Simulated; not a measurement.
The elements of this relaxed crystal are hidden behind letters.

```
lattice vectors (Å)
   1.6567   -9.7641    0.0000
   1.6567    9.7641    0.0000
   0.0000    0.0000    3.1337
fractional positions
X 0.5689 0.4311 0.7500
X 0.4311 0.5689 0.2500
X 0.2975 0.7025 0.7500
X 0.7025 0.2975 0.2500
Z 0.9771 0.0229 0.7500
Z 0.0229 0.9771 0.2500
Z 0.8844 0.1156 0.7500
Z 0.1156 0.8844 0.2500
Z 0.1650 0.8350 0.7500
Z 0.8350 0.1650 0.2500
```

The calculation used DFT PBE, scalar-relativistic, plane waves, PAW. The final run on the 10-atom cell used 420 eV, a Γ-centred 12×12×12 mesh, 0.10 eV smearing and no spin polarisation.

| Quantity | Value |
| --- | --- |
| Space group | Cmcm (No. 63) |
| Conventional cell | a = 3.313 Å, b = 19.528 Å, c = 3.134 Å |
| Volume per atom | 10.14 Å³ |
| Density | 7.15 g/cm³ |
| Energy over the elements | −0.78 eV/atom |
| Gap on the 12×12×12 mesh of the 10-atom cell | 0 eV (a metal) |

Energies are uncorrected and count from the elements' standard states at the same level.

Question: X is a d-block element of period 5 and Z is a p-block element of period 2. Which elements are they?

Answer: X = Nb, Z = B, so the formula is Nb2B3. Density times volume gives a mean mass of 7.15 × 10.14/1.6605 = 43.7 u per atom, and this set has 43.6 u. Around Nb on its first site lie 12 B at 2.44–2.50 Å; Nb on its second site is surrounded by 6 B at 2.37–2.39 Å, 1 B at 2.59 Å and 6 Nb at 2.94–3.04 Å; B on its first site has 3 B at 1.80–1.81 Å and 6 Nb at 2.44–2.45 Å; 2 more sites not described. Other sets within the hints have nearly the same mass, so mass alone doesn't settle it; this one was computed.

A structure relaxed within its symmetry needn't be a true minimum.

Wall times with 10 atoms in the input, where recorded: PBE single point (2 runs), 13 to 50 s each; PBE cell relaxation, 7.2 min. They ran on one thread of Arm Neoverse V2. Launch command: `dft run input.yaml --threads 1 --pin off --max-ram 2560MiB --backend cpu --events-out ev --progress --plain --runs-dir out`. This isn't a like-for-like benchmark. The hosts were shared, and the program was a development build.
